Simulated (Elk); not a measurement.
## Changing the Hamiltonian for CaSe

```yaml
crystal:
  lattice:
    - [0.00000, 2.97024, 2.97024]
    - [2.97024, 0.00000, 2.97024]
    - [2.97024, 2.97024, 0.00000]
  atoms:
    - { symbol: Ca, position: [0.00000, 0.00000, 0.00000] }
    - { symbol: Se, position: [0.50000, 0.50000, 0.50000] }
```

Atom numbers follow the list: Ca1, Se2.

The conventional cell has a = 5.940 Å, b = 5.940 Å, c = 5.940 Å, α = 90.00°, β = 90.00°, γ = 90.00°. Around Ca (atom 1) lie 6 Se at 2.97 Å. Se (atom 2) is surrounded by 6 Ca at 2.97 Å.

Structure from Materials Project entry mp-1415 (possibly hypothetical), not relaxed further.

Level of theory: DFT, PBE, all-electron APW+lo, Dirac cores, scalar-relativistic bands in Elk 11.2.3 with local patches.

Settings: a Γ-centred 7×7×7 k mesh, Fermi–Dirac smearing of 0.0272 eV, R·Kmax = 8 on the mean sphere radius, lmax = 10, no spin polarisation; local orbitals for empty d or f shells were added to the species files; no run of a second program bears this one out, and levels, gaps and moments can depend on Elk's basis and start.

Sphere radii are held at Ca 2.40, Se 2.40 bohr in all runs.

| run | gap on the k mesh (eV) | sphere charge Ca1 (e) | sphere charge Se2 (e) |
| --- | --- | --- | --- |
| base (PBE) | 2.12 | 18.152 | 32.600 |
| spin-orbit coupling on | 1.99 | 18.152 | 32.599 |
| TB-mBJ exchange potential | 2.91 | 18.143 | 32.690 |

TB-mBJ is a potential without an energy functional, made for band gaps.

Timing: 3 timed runs behind this (inputs of 2 atoms) took 42 to 64 s of wall time each, on one thread of Arm Neoverse V1. Launch command: `OMP_NUM_THREADS=1 elk`. The hosts were shared with other jobs.
